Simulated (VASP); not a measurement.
Here is a VASP 6.6.1 calculation.

The input INCAR:

```
SYSTEM = YN
PREC = Accurate ; ENCUT = 520
EDIFF = 1E-6 ; ISMEAR = 0
SIGMA = 0.03 ; LREAL = .FALSE.
LASPH = .TRUE. ; NELM = 100
ALGO = Fast ; ISIF = 2
LWAVE = .FALSE. ; LCHARG = .FALSE.
GGA = PE ; NBANDS = 15
```

The input KPOINTS:

```
regular mesh
0
G
  12 12 12
  0 0 0
```

Contents of POSCAR:

```
YN
1.0
    0.0640106250      2.4385000000      2.4385000000
    2.5025106250      0.0000000000      2.5025106250
    2.4385000000      2.4385000000      0.0640106250
Y N
1 1
Direct
    0.0000000000      0.0000000000      0.0000000000
    0.5000000000      0.5000000000      0.5000000000
```

Potentials or basis: VASP PAW PBE potentials, release 64 (Y_sv, N).

Launch:

```bash
$ cat potpaw_PBE.64/Y_sv/POTCAR potpaw_PBE.64/N/POTCAR > POTCAR
$ mpirun -np 1 vasp_std > vasp.out
```

What does it give for the pressure?

2.8 GPa.

Predict the band gap on the k mesh.

0.04 eV, indirect (least direct gap 0.39 eV).

Stress tensor (GPa, compression positive):
```
 2.94  0.00 -6.58
 0.00  2.51  0.00
-6.58  0.00  2.94
```

A k mesh can miss the band edges.

Timing: the PBE single point behind this (2 atoms in its input) took 72 s on one MPI rank of Intel Xeon 6975P-C (Granite Rapids). The host was shared with other jobs.
